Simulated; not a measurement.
**33S fingerprints of the forms of ZnIn₂S₄**

All values are calculated (DFT, PBE, plane waves and PAW, scalar-relativistic, 420 eV cutoff), not measured. Q(33S) = -69.40 mb, I = 3/2. The cells come from the Materials Project (computed, not necessarily observed phases), with the atoms as given. Forces reach 0.2 eV/Å in them. Spin–orbit coupling is left out.

Problem. Rank the structures by their largest 33S |C_Q|, smallest first.
A.
ZnIn2S4
```cif
data_ZnIn2S4
_symmetry_space_group_name_H-M 'P2/m'
_symmetry_Int_Tables_number 10
_cell_length_a 6.7189
_cell_length_b 3.8868
_cell_length_c 12.7345
_cell_angle_alpha 90.000
_cell_angle_beta 99.958
_cell_angle_gamma 90.000
loop_
_atom_site_label
_atom_site_type_symbol
_atom_site_symmetry_multiplicity
_atom_site_Wyckoff_symbol
_atom_site_fract_x
_atom_site_fract_y
_atom_site_fract_z
Zn Zn 2 m 0.2383 0.0000 0.7001
In3 In 1 a 0.0000 0.0000 0.0000
In4 In 2 n 0.7229 0.5000 0.6858
In5 In 1 e 0.5000 0.5000 0.0000
S7 S 2 m 0.1071 0.0000 0.3757
S8 S 2 n 0.6419 0.5000 0.3681
S9 S 2 n 0.7979 0.5000 0.8892
S10 S 2 m 0.7043 0.0000 0.1101
```
B.
ZnIn2S4
Space group Fd-3m:1 (No. 227); a = 10.7523 Å.

| site | Wyckoff | site symmetry | x | y | z |
| --- | --- | --- | --- | --- | --- |
| Zn | 8a | -43m | 0.7500 | 0.7500 | 0.2500 |
| In | 16d | .-3m | 0.1250 | 0.3750 | 0.8750 |
| S | 32e | .3m | 0.3706 | 0.3706 | 0.8706 |

Solution. B (7.51 MHz), A (16.0 MHz).

Run times: of two timed runs behind this (inputs of 14 atoms), the shorter needed 27 s of wall time and the longer 63 s, on one thread of AMD EPYC 7R13 (Zen 3) or Arm Neoverse V1. Launch command: `dft run input.yaml --threads 1 --pin off --max-ram 2560MiB --backend cpu --events-out ev --progress --plain --runs-dir out`. The hosts were shared with other jobs. The program was a development build.
